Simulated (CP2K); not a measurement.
Runs of CP2K 2026.2 on HfN. Symmetry: Fm-3m, No. 225, cubic system. Conventional cell: a = 4.512 Å, b = 4.512 Å, c = 4.512 Å, α = 90.00°, β = 90.00°, γ = 90.00°. Around Hf (site symmetry m-3m) lie 6 N at 2.26 Å. N (site symmetry m-3m) is surrounded by 6 Hf at 2.26 Å. 

```tsv
task	level	potentials or basis	U	k mesh	PLUS_U_METHOD	CUTOFF of the grids	points a segment of the path (NPOINTS)	bands added on the path	gap on the mesh (eV)	pressure (GPa)
single point	LDA+U	GTH_POTENTIALS Hf GTH-PADE-q12, N GTH-PADE-q5; DZVP-MOLOPT-SR-GTH basis	Hf d U = 6.0 eV	8 × 8 × 8	MULLIKEN	450 Ry	-	-	none	-
band structure	r2SCAN	GTH_POTENTIALS Hf GTH-PBE-q12, N GTH-PBE-q5; DZVP-MOLOPT-SR-GTH basis	-	10 × 10 × 10	-	675 Ry	10	4	none	(a)
single point	LDA+U	GTH_POTENTIALS Hf GTH-PADE-q12, N GTH-PADE-q5; DZVP-MOLOPT-SR-GTH basis	Hf d U = 4.0 eV	8 × 8 × 8	MULLIKEN	450 Ry	-	-	none	-
single point	LDA+U	GTH_POTENTIALS Hf GTH-PADE-q12, N GTH-PADE-q5; DZVP-MOLOPT-SR-GTH basis	Hf d U = 2.0 eV	8 × 8 × 8	MULLIKEN	450 Ry	-	-	none	-
single point	LDA	GTH_POTENTIALS Hf GTH-PADE-q12, N GTH-PADE-q5; DZVP-MOLOPT-SR-GTH basis	-	8 × 8 × 8	-	450 Ry	-	-	none	-17.3
```

Alike in all rows: no spin polarisation; cell as given; smearing fermi-dirac 0.05 eV.

Problem. Fill in the values left out.

Solution. (a) -0.6.

Caveats: the basis of atomic orbitals isn't converged, which shifts pressures, moduli and gaps; this program's U acts on Mulliken populations of all basis functions of the shell, so it isn't the U of plane-wave codes (some runs); energies scatter by some meV and the pressure isn't listed (some runs); the run breaks the cell's symmetry a little (some runs); U without spin polarisation on a metal has little footing (some runs); the potentials were made for another functional, which shifts forces and pressure (some runs); spin-orbit coupling is left out, which moves the levels of the heavy elements (some runs).

A k mesh can miss the band edges, and the runs leave out spin-orbit coupling on Hf.

A gap of «none» marks a metal or a gap under the smearing width.

Runs at the PBE level aren't shown here.

Wall times with 2 atoms in the input: LDA single point, 67 s; LDA+U single point (3 runs), 68 to 72 s each; r2SCAN band structure, 2.9 min. They ran on one thread of Arm Neoverse V1. Launch command of the longest: `OMP_NUM_THREADS=1 cp2k.psmp -i hfn_bands.inp -o hfn_bands.out`. The times give a sense of scale, and aren't a controlled comparison. The hosts were shared with other jobs, which can slow a run.
